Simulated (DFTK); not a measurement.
The system is SiC (Moissanite 3C).

```
Si C
1.0
     0.00000    2.17900    2.17900
     2.17900    0.00000    2.17900
     2.17900    2.17900    0.00000
Si C
1 1
Cartesian
  0.0000 0.0000 0.0000
  3.2685 3.2685 3.2685
```

Base run:

```yaml
Program: DFTK 0.8.2
Functional: WC
Potentials_or_basis: SG15 1.2 (PBE)
Cutoff: 1225 eV
k_mesh: 10 × 10 × 10
Occupations: fermi-dirac, width 0.05 eV
Spin: no spin polarisation
```

Its results: band gap on the k mesh 1.27 eV, indirect (least direct gap 4.44 eV); pressure 2.4 GPa.

Task: The run is repeated on the same cell with these changes: functional from WC to BLYP. What comes out?

Result: Band gap on the k mesh 1.76 eV, indirect (least direct gap 4.84 eV); pressure 6.5 GPa.

BLYP binds less tightly than WC, so the same cell stands under more pressure.

Caveats: the potentials were made for another functional, which shifts forces and pressure.

A k mesh can miss the band edges.

Wall time of the runs with 2 atoms in the input: WC single point, 81 s; BLYP single point, 84 s. They ran on one thread of AMD EPYC 9R45 (Zen 5). Launch command: `julia --threads=1 run.jl`. This isn't a like-for-like benchmark. The hosts were shared with other jobs.
